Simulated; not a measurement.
# LiAg: varying the input

Aim: change settings of a sound input for LiAg at random, sound and unsound, see how each run ends, and step back from each failure until it runs.

Program: an electronic-structure code. Level of theory: DFT PBE, scalar-relativistic, plane waves, PAW for the reference; the trials change it, as their inputs show. These are calculated values, not measurements.

18 further runs of the same task are left out: 5 that didn't finish, 13 set aside as unsound or not needed.

## 1. Starting point

Symmetry: Pm-3m, No. 221, cubic system. Conventional cell: a = 3.123 Å, b = 3.123 Å, c = 3.123 Å, α = 90.00°, β = 90.00°, γ = 90.00°. Li (site symmetry m-3m) is surrounded by 8 Ag at 2.70 Å. Ag (site symmetry m-3m) is surrounded by 8 Li at 2.70 Å.

Structure file:

```xyz
2
Lattice="3.1227 0.0000 0.0000 0.0000 3.1227 0.0000 0.0000 0.0000 3.1227" Properties=species:S:1:pos:R:3 pbc="T T T"
Li    1.5614    1.5614    1.5614
Ag    0.0000    0.0000    0.0000
```

The structure comes from the Materials Project (structure only); it is used as listed.

## 2. The reference input

input.yaml

```yaml
crystal:
  lattice:
    - [3.12274033, 0.0, 0.0]
    - [0.0, 3.12274033, 0.0]
    - [0.0, 0.0, 3.12274033]
  atoms:
    - { symbol: Li, position: [0.5, 0.5, 0.5] }
    - { symbol: Ag, position: [0.0, 0.0, 0.0] }
basis:
  ecutwfc: 420
kpoints:
  mp_grid: { grid: [6, 6, 6] }
hamiltonian:
  xc: pbe
scf:
  occupations: { method: gaussian, width: 0.1 }
output:
  forces: true
  stress: true
  eigenvalues: true
```

Its results, from an earlier run: -3897.8419 eV/atom at zero smearing, pressure 3.16 GPa, largest force 0.000 eV/Å, no gap on the mesh, in 6 SCF cycles and 1.8 s.

Settings here are deliberately varied, not converged. Energies are extrapolated to zero smearing. Many trials also carry a cap on SCF cycles, which stays when other changes are undone.

## 3. Trial 1

input.yaml, as its differences from that of step 2:

```diff
@@ -14,2 +14,3 @@
   xc: pbe
+  dispersion: d3bjatm
 scf:
@@ -20 +21,4 @@
   eigenvalues: true
+magnetization:
+  spin_polarized: true
+  initial_magnetization: 5.0
```

The run is started by

```console
$ dft run input.yaml --threads 1 --pin off --max-ram 1331MiB --backend cpu --events-out ev --progress --plain --runs-dir out
```

Standard output:

```text
Warning: RAYON_NUM_THREADS=1 ignored (pool sized by the plan → 1); use --threads N
Engine: dft, x86_64-unknown-linux-gnu
Pseudopotentials: kind: paw
Pseudopotential: Li, paw, valence charge 3, recommended cutoff 420 eV (normal), Li.paw
Pseudopotential: Ag, paw, valence charge 19, recommended cutoff 420 eV (normal), Ag.paw
Functional definition: PBE
  parameter kappa = 0.804
  parameter beta = 0.06672455060314922
  exchange = pbe_x(kappa = kappa, mu = beta*pi^2/3)
  correlation = pbe_c(beta = beta)
Crystal: 2 atoms, lattice volume = 30.451 Å³
Basis set: ecut = 420 eV, 619 PW (Γ), exchange–correlation on 48×48×48 points (8 copies of the dense FFT grid, shifted against one another)
Bands: 18, of which v1, the nominal top of the filled ones, is band 11 counted from 1 (10 counted from 0)
Symmetry: 48 space group operations
Space group: Pm-3m (ITA 221), of the structure as read, at distance tolerance 3.1e-5 Å
Magnetic group: BNS 221.92 (UNI 1594), of the structure as read, at distance tolerance 3.1e-5 Å
k-points: 20 of 216
Non-local potential: Li, projectors of the file, l = 0: 3, l = 1: 2, l = 2: 1
Non-local potential: Ag, projectors of the file, l = 0: 3, l = 1: 2, l = 2: 2, l = 3: 1
PAW form: soft (Blöchl's): semilocal exchange-correlation on the pseudo side does not see the compensation charge
PAW one-centre angular grid: Li, 110 points (default); XC on 64 Gauss nodes
PAW one-centre angular grid: Ag, 590 points (default); XC on 64 Gauss nodes
Initial density: superposition of atomic densities (chi_scale 0.1, normalization cell, long waves kept (reshape's long-wave potential 0.00 eV rms))
Starting moments: Σ|m| = 5 μB on 2 of 2 sites
Initial wavefunctions: pseudopotential atomic-orbital guess
Functional: x = pbe(κ = 0.804, μ = 0.2195149727645171), c = pbe(β = 0.06672455060314922)
SCF iter   1: F=—  HF=-7775.275937 eV  |F-HF|=—  |Δ(HF+E_count)|=         —  Δρ=2.28e-1 (↑2.26e-1 ↓2.28e-1)  dr2=2.35e1  dr2_m=1.08e1  M=5.000 μB ∫|m|=5.000 μB  β_m=1.00  ethr=3.10e-3  ⟨swp⟩=5.0  Hψ=3116  notcnv=0
preconditioner: auto → none  [metal: Δε(μ)=0.028 eV  Ē_g=10.611 eV  σ=0.100 eV  W_gap=0.15  n_scr=6 (ndim 8)  ℏωp=23.3 eV  f_vac=0.000  D(μ)=3.45/eV (n_scr^D=56)  sad-step TF]
SCF iter   2: F=—  HF=-7789.215536 eV  |F-HF|=—  |Δ(HF+E_count)|=         —  Δρ=1.44e-1 (↑1.14e-1 ↓1.44e-1)  dr2=3.34e-1  dr2_m=4.58e0  M=0.495 μB ∫|m|=0.496 μB  β_m=0.30  ethr=3.10e-3  ⟨swp⟩=3.2  Hψ=1845  notcnv=0  defer=62
Mixer restart at iter 2: flushing history
SCF iter   3: F=—  HF=-7791.857041 eV  |F-HF|=—  |Δ(HF+E_count)|=    2.64e0  Δρ=9.47e-2 (↑8.95e-2 ↓9.47e-2)  dr2=5.54e-2  dr2_m=2.35e0  M=0.377 μB ∫|m|=0.377 μB  β_m=0.30  ethr=1.52e-3  ⟨swp⟩=2.1  Hψ=1302  notcnv=0  defer=61
SCF iter   4: F=—  HF=-7793.433482 eV  |F-HF|=—  |Δ(HF+E_count)|=    1.58e0  Δρ=6.71e-2 (↑6.38e-2 ↓6.71e-2)  dr2=1.64e-2  dr2_m=1.19e0  M=0.336 μB ∫|m|=0.336 μB  β_m=0.30  ethr=2.52e-4  ⟨swp⟩=2.0  Hψ=1278  notcnv=0  defer=79
SCF iter   5: F=—  HF=-7794.879022 eV  |F-HF|=—  |Δ(HF+E_count)|=    1.45e0  Δρ=4.83e-2 (↑4.72e-2 ↓4.83e-2)  dr2=9.14e-4  dr2_m=6.36e-1  M=0.204 μB ∫|m|=0.204 μB  β_m=0.30  ethr=7.48e-5  ⟨swp⟩=2.0  Hψ=1278  notcnv=0  defer=79
SCF iter   6: F=—  HF=-7795.846121 eV  |F-HF|=—  |Δ(HF+E_count)|=   9.67e-1  Δρ=3.44e-2 (↑3.39e-2 ↓3.44e-2)  dr2=4.44e-4  dr2_m=3.25e-1  M=0.155 μB ∫|m|=0.155 μB  β_m=0.30  ethr=4.16e-6  ⟨swp⟩=2.0  Hψ=1116  notcnv=0  defer=79
Mixer restart at iter 6: flushing history
spin-set hold released at iteration 6 (site moments contracting): the magnetisation degrees of freedom join the quasi-Newton model from the next iteration; the mixer history was flushed
SCF iter   7: F=—  HF=-7796.164528 eV  |F-HF|=—  |Δ(HF+E_count)|=   3.18e-1  Δρ=2.45e-2 (↑2.40e-2 ↓2.45e-2)  dr2=3.55e-4  dr2_m=1.64e-1  M=0.124 μB ∫|m|=0.125 μB  β_m=0.65  ethr=2.02e-6  ⟨swp⟩=2.0  Hψ=1029  notcnv=0  defer=79
SCF iter   8: F=—  HF=-7796.411882 eV  |F-HF|=—  |Δ(HF+E_count)|=   2.47e-1  Δρ=9.79e-4 (↑9.79e-4 ↓9.49e-4)  dr2=1.01e-4  dr2_m=2.24e-4  M=0.034 μB ∫|m|=0.042 μB  β_m=0.66  ethr=1.61e-6  ⟨swp⟩=2.2  Hψ=1301  notcnv=0  defer=78
SCF iter   9: F=—  HF=-7796.412749 eV  |F-HF|=—  |Δ(HF+E_count)|=   8.67e-4  Δρ=8.04e-4 (↑8.04e-4 ↓4.73e-4)  dr2=1.37e-4  dr2_m=8.99e-5  M=0.020 μB ∫|m|=0.026 μB  β_m=0.75  ethr=4.58e-7  ⟨swp⟩=2.0  Hψ=1114  notcnv=0  defer=76
SCF iter  10: F=—  HF=-7796.413121 eV  |F-HF|=—  |Δ(HF+E_count)|=   3.72e-4  Δρ=6.72e-4 (↑3.53e-4 ↓6.72e-4)  dr2=2.06e-4  dr2_m=3.15e-5  M=0.013 μB ∫|m|=0.016 μB  β_m=0.65  ethr=4.58e-7  ⟨swp⟩=2.0  Hψ=1090  notcnv=0  defer=76
SCF iter  11: F=—  HF=-7796.413220 eV  |F-HF|=—  |Δ(HF+E_count)|=   9.97e-5  Δρ=1.64e-4 (↑1.64e-4 ↓1.36e-4)  dr2=6.16e-7  dr2_m=6.16e-6  M=0.006 μB ∫|m|=0.007 μB  β_m=0.82  ethr=4.58e-7  ⟨swp⟩=2.4  Hψ=1003  notcnv=0  defer=76
SCF iter  12: F=—  HF=-7796.430813 eV  |F-HF|=—  |Δ(HF+E_count)|=   1.76e-2  Δρ=2.62e-5 (↑2.22e-5 ↓2.62e-5)  dr2=6.90e-8  dr2_m=1.55e-7  M=0.001 μB ∫|m|=0.001 μB  β_m=0.91  ethr=4.55e-10  ⟨swp⟩=7.2  Hψ=3988  notcnv=0
SCF iter  13: F=—  HF=-7796.430813 eV  |F-HF|=—  |Δ(HF+E_count)|=   9.11e-7  Δρ=3.90e-6 (↑3.90e-6 ↓3.67e-6)  dr2=2.61e-8  dr2_m=7.28e-10  M=0.000 μB ∫|m|=0.000 μB  β_m=0.82  ethr=3.14e-10  ⟨swp⟩=4.9  Hψ=2673  notcnv=0
SCF iter  14: F=—  HF=-7796.430813 eV  |F-HF|=—  |Δ(HF+E_count)|=   9.92e-9  Δρ=8.38e-7 (↑3.38e-7 ↓8.38e-7)  dr2=4.37e-10  dr2_m=3.97e-11  M=-0.000 μB ∫|m|=0.000 μB  β_m=0.85  ethr=1.19e-10  ⟨swp⟩=3.0  Hψ=1532  notcnv=0
SCF iter  15: F=-7796.430813 eV  HF=-7796.430813 eV  |F-HF|=1.82e-12  |Δ(HF+E_count)|=  1.82e-11  Δρ=8.60e-8 (↑6.95e-8 ↓8.60e-8)  dr2=5.52e-13  dr2_m=1.54e-12  M=0.000 μB ∫|m|=0.000 μB  ethr=1.98e-12  ⟨swp⟩=2.1  Hψ=1215  notcnv=0
SCF 1 converged in 15 iterations: F = -7796.430813 eV  dr2 = 5.52e-13
WARN: the starting moments were not kept: the SCF closed with an absolute magnetisation of 2.1e-6 μB, where they sum to 5 μB in size (2 sites). That is at most 0.1 of that sum. Measured as dr2_m measures the in/out step, that magnetisation stands 3.9e-13 eV from none, at or under the dr2_threshold of 1.0e-7 eV: it is no larger than a step whose dr2_m would equal this threshold. The system may hold no moment; this SCF shows only that its start led to no more than that. To try another start: raise the starting moments (crystal.atoms[].spin, magnetization.per_species, magnetization.initial_magnetization, or on a non-collinear deck that types none of these the spinor_matrix: blocks that start its atoms; where the total moment is fixed, keep their sum and leave initial_magnetization as it is; typed ones take the place of any that the run laid by itself, positive ones on a crystal's lanthanoids without a Hubbard term where scf.initial_density.shell_occupations: [] is typed) or, if the notice of its spin-set hold's release reads "site moments contracting" or "site moments show no strong build", lengthen the hold (scf.mixing.spin_hold: { on: { confirm: 4 } }). Each may lead to a state that holds a moment. A second SCF, from the converged charge density, with the starting moments and any scf.initial_density.shell_occupations laid on it anew, would have followed, and was not run: the deck does not ask for one (magnetization.retry_lost_moments is false, the default). To let it run, set magnetization.retry_lost_moments: true and run the deck again, where that key's refused combinations let it; where memory then withholds it, that run's warning says so.
SCF converged after 15 iterations
Magnetization: 0.0000 μB (11.0000 up, 11.0000 down)
Absolute magnetization: 0.0000 μB (∫|ρ↑−ρ↓|, with the PAW one-centre terms)
Spin contamination: 0.0000 ħ² per cell (⟨S²⟩ above its minimum at these occupations)
Per-site moments (μB) at R_I (Å): [(4.2497595614601856e-7, 1.115553637770908), (6.693002762517753e-8, 1.115553637770908)]
Free energy (F): -7796.430813 eV
Harris-Foulkes:  -7796.430813 eV  (|F-HF|=1.82e-12)
Internal energy: -7796.427119 eV  (E = F + TS)
E sigma→0 (E₀):  -7796.428966 eV
Entropy (-TS):   -0.003694 eV (-1.847 meV/atom)
Fermi energy:    10.530004 eV
--- Per-component energies (eV) ---
  E_band       = -421.732189
  E_kinetic    = 550.714648
  E_local      = -2939.540253  (includes V_loc(G=0)·N_el)
  E_nonlocal   = 45.980421
  E_hartree    = 1297.396615
  E_xc         = -196.205671
  E_vxc        = -249.490156  (∫ρ·V_xc dr)
  E_paw        = -3922.817527  (= ΣΔE_a)
  E_vpaw       = -424.190408  (= ΣTr[D̂ρ^β])
  E_aug_tail   = 0.000316  (compensation charges beyond the density's cutoff)
  E_ewald      = -2631.210529
  E_disp       = -0.745139  (pairwise vdW)
  E_smearing   = -0.003694  (= −TS)
  E_closure    = 0.000000  (closes the sum)
  Σ components = -7796.430813   (vs F -7796.430813, Δ=0.00e0)
--- Forces (eV/Å), atoms counted from 1 ---
  atom   1  Li     0.00000000    -0.00000000    -0.00000000
  atom   2  Ag    -0.00000000    -0.00000000    -0.00000000
  max |Σ_I F_I| component: 4.08e-30 eV/Å
--- Stress (GPa, compression-positive) ---
       -0.531445       0.000000       0.000000
        0.000000      -0.531445       0.000000
       -0.000000       0.000000      -0.531445
  P = ⅓ Tr σ = -0.5314 GPa (-5.314 kbar)
--- Band table (eV; the first three rows and the last of 40) ---
  k-point 0 ↑: bands = ["-81.2871", "-44.7412", "-44.7412", "-44.7412", "-34.9214", "4.5876", "5.4294", "5.4294", "6.9358", "6.9358", "6.9358", "17.8360", "17.8360", "17.8360", "22.7237", "22.7237", "27.4358", "32.0787"]
  k-point 1 ↑: bands = ["-81.2866", "-44.7496", "-44.7405", "-44.7405", "-34.9197", "4.9087", "5.4760", "5.6953", "6.7821", "6.7821", "6.9489", "15.6118", "18.4774", "18.4774", "22.6660", "24.6780", "27.6172", "29.7608"]
  k-point 2 ↑: bands = ["-81.2858", "-44.7666", "-44.7393", "-44.7393", "-34.9164", "5.2303", "5.5712", "6.4966", "6.4966", "6.9754", "7.0204", "12.3295", "20.2265", "20.2265", "22.5270", "25.5772", "26.0622", "26.0622"]
  k-point 19 ↓: bands = ["-81.2819", "-44.7690", "-44.7690", "-44.7690", "-34.9049", "5.4142", "5.4142", "5.4142", "7.4672", "7.4672", "15.3146", "15.3146", "15.3146", "17.2857", "17.2857", "17.2857", "18.4947", "21.1514"]
```

It took 4.8 s on 1 thread of an x86-64 CPU, shared host; peak memory 0.29 GiB.

The run converges in 15 SCF iterations on 20 irreducible k-points: pressure -0.53 GPa, no gap on the mesh, cell moment 0.00 μB. It warns that the starting moments were lost.

## 4. Trial 2

input.yaml, as its differences from that of step 2:

```diff
@@ -9,3 +9,3 @@
 basis:
-  ecutwfc: 420
+  ecutwfc: 500
 kpoints:
@@ -13,5 +13,5 @@
 hamiltonian:
-  xc: pbe
+  xc: r2scan
 scf:
-  occupations: { method: gaussian, width: 0.1 }
+  occupations: { method: tetrahedron }
 output:
```

The run is started by

```console
$ dft run input.yaml --threads 1 --pin off --max-ram 1331MiB --backend cpu --events-out ev --progress --plain --runs-dir out
```

Standard output:

```text
Warning: output.forces, output.stress, relax.cell or npt_langevin: where a Kohn–Sham band that disperses or a degenerate level is filled in part under the method tetrahedron, the forces or the stress that this run publishes need not agree with its energy (scf.occupations.method in the input reference, under Limitations); prefer a smearing scheme for the forces or the stress
Warning: RAYON_NUM_THREADS=1 ignored (pool sized by the plan → 1); use --threads N
Engine: dft, x86_64-unknown-linux-gnu
Pseudopotentials: kind: paw
Pseudopotential: Li, paw, valence charge 3, recommended cutoff 500 eV (meta_gga), Li.paw
Pseudopotential: Ag, paw, valence charge 19, recommended cutoff 500 eV (meta_gga), Ag.paw
Functional definition: r2SCAN
  parameter k0 = 0.174
  parameter k1 = 0.065
  parameter a1 = 4.9479
  exchange = r2scan_x(k0 = k0, k1 = k1, a1 = a1)
  correlation = r2scan_c
Crystal: 2 atoms, lattice volume = 30.451 Å³
Basis set: ecut = 500 eV, 751 PW (Γ), exchange–correlation on 96×96×96 points (64 copies of the dense FFT grid, shifted against one another)
Bands: 15, of which v1, the nominal top of the filled ones, is band 11 counted from 1 (10 counted from 0)
Symmetry: 48 space group operations
Space group: Pm-3m (ITA 221), of the structure as read, at distance tolerance 3.1e-5 Å
k-points: 20 of 216
Non-local potential: Li, projectors of the file, l = 0: 3, l = 1: 2, l = 2: 1
Non-local potential: Ag, projectors of the file, l = 0: 3, l = 1: 2, l = 2: 2, l = 3: 1
PAW form: soft (Blöchl's): semilocal exchange-correlation on the pseudo side does not see the compensation charge
PAW frozen core: Ag, regenerated for the run's functional (the file was generated under x = pbe(κ = 0.804, μ = 0.2195149727645171), c = pbe(β = 0.06672455060314922))
PAW one-centre angular grid: Li, 302 points (default); XC on 327 of its mesh's 2665 points in the sphere
PAW one-centre angular grid: Ag, 590 points (default); XC on 160 Gauss nodes
Initial density: superposition of atomic densities (neutral atoms: chi_scale 0, normalization atom), corrected by the library's trained network
Initial wavefunctions: pseudopotential atomic-orbital guess
Functional: x = r2scan, c = r2scan; τ floored in thin density (d = 2e-4 eV/Å³)
SCF iter   1: F=—  HF=-7809.403142 eV  |F-HF|=—  |Δ(HF+E_count)|=         —  Δρ=8.71e-3  dr2=2.80e-2  dr2_τ=2.25e-3  ethr=1.77e-3  ⟨swp⟩=5.2  Hψ=1454  notcnv=0
preconditioner: auto → none  [metal: no gap  n_scr=6 (ndim 8)  ℏωp=23.3 eV  f_vac=0.000  sad-step TF]
SCF iter   2: F=—  HF=-7809.419331 eV  |F-HF|=—  |Δ(HF+E_count)|=   1.62e-2  Δρ=4.29e-3  dr2=6.57e-3  dr2_τ=3.96e-4  ethr=1.27e-4  ⟨swp⟩=2.9  Hψ=648  notcnv=0
SCF iter   3: F=—  HF=-7809.418867 eV  |F-HF|=—  |Δ(HF+E_count)|=   4.64e-4  Δρ=8.56e-4  dr2=1.36e-4  dr2_τ=4.01e-5  ethr=2.99e-5  ⟨swp⟩=2.6  Hψ=489  notcnv=0
SCF iter   4: F=—  HF=-7809.418957 eV  |F-HF|=—  |Δ(HF+E_count)|=   9.01e-5  Δρ=1.99e-4  dr2=7.81e-6  dr2_τ=1.90e-7  ethr=6.17e-7  ⟨swp⟩=2.2  Hψ=604  notcnv=0
SCF iter   5: F=—  HF=-7809.418902 eV  |F-HF|=—  |Δ(HF+E_count)|=   5.49e-5  Δρ=2.08e-5  dr2=1.47e-7  dr2_τ=7.41e-9  ethr=3.55e-8  ⟨swp⟩=2.1  Hψ=607  notcnv=0
SCF iter   6: F=-7809.418894 eV  HF=-7809.418894 eV  |F-HF|=3.67e-8  |Δ(HF+E_count)|=   8.71e-6  Δρ=1.25e-5  dr2=4.54e-8  dr2_τ=2.36e-9  ethr=4.55e-10  ⟨swp⟩=4.3  Hψ=984  notcnv=0
SCF 1 converged in 6 iterations: F = -7809.418894 eV  dr2 = 4.54e-8
SCF converged after 6 iterations
Stability not checked: this state was not tested for a lower state beside it, because cold or Methfessel-Paxton smearing, or corrected tetrahedra, fill the levels in a way that the test cannot read (fill_not_monotonic; see scf.lower_state_search)
Free energy (F): -7809.418894 eV
Harris-Foulkes:  -7809.418894 eV  (|F-HF|=3.67e-8)
Internal energy: -7809.417082 eV  (E = F + TS)
E sigma→0 (E₀):  -7809.418894 eV
Entropy (-TS):   -0.001811 eV (-0.906 meV/atom)
Fermi energy:    10.935712 eV
--- Per-component energies (eV) ---
  E_band       = -445.591983
  E_kinetic    = 551.136531
  E_local      = -2943.510239  (includes V_loc(G=0)·N_el)
  E_nonlocal   = 46.927195
  E_hartree    = 1300.722967
  E_xc         = -189.254260
  E_vxc        = -279.403651  (∫ρ·V_xc dr)
  E_paw        = -3943.719394  (= ΣΔE_a)
  E_vpaw       = -442.792618  (= ΣTr[D̂ρ^β])
  E_aug_tail   = -0.000043  (compensation charges beyond the density's cutoff)
  E_vtau       = 20.589831  (kinetic-family band-sum trace: ∫τ·v_τ [+ j·A + Jᵃ·Aᵃ] dr)
  E_ewald      = -2631.210529
  E_core_change = -0.509311  (= ΣΔE_core)
  E_smearing   = -0.001811  (= −TS)
  E_closure    = -0.000000  (closes the sum)
  Σ components = -7809.418894   (vs F -7809.418894, Δ=0.00e0)
--- Forces (eV/Å), atoms counted from 1 ---
  atom   1  Li     0.00000000     0.00000000    -0.00000000
  atom   2  Ag    -0.00000000     0.00000000     0.00000000
  max |Σ_I F_I| component: 2.14e-30 eV/Å
--- Stress (GPa, compression-positive) ---
        1.339767      -0.000000       0.000000
        0.000000       1.339767      -0.000000
        0.000000       0.000000       1.339767
  P = ⅓ Tr σ = 1.3398 GPa (13.398 kbar)
--- Band table (eV; the first three rows and the last of 20) ---
  k-point 0: bands = ["-84.0113", "-46.5943", "-46.5943", "-46.5943", "-36.6391", "4.2292", "5.0453", "5.0453", "6.6032", "6.6032", "6.6032", "18.3188", "18.3188", "18.3188", "23.1383"]
  k-point 1: bands = ["-84.0108", "-46.6035", "-46.5936", "-46.5936", "-36.6374", "4.5635", "5.0944", "5.3299", "6.4459", "6.4459", "6.6167", "15.8941", "18.9881", "18.9881", "23.0915"]
  k-point 2: bands = ["-84.0099", "-46.6219", "-46.5922", "-46.5922", "-36.6341", "4.8788", "5.1946", "6.1529", "6.1529", "6.6438", "6.7523", "12.3892", "20.8183", "20.8183", "22.9768"]
  k-point 19: bands = ["-84.0055", "-46.6243", "-46.6243", "-46.6243", "-36.6227", "5.0378", "5.0378", "5.0378", "7.1563", "7.1563", "15.4209", "15.4209", "15.4209", "17.6857", "17.6857"]
```

It took 3.5 s on 1 thread of an x86-64 CPU, shared host; peak memory 0.35 GiB.

The run converges in 6 SCF iterations on 20 irreducible k-points: pressure 1.34 GPa, no gap on the mesh. It warns that forces and stress under tetrahedra may miss the energy's slope.

[end of part 1 of 2]
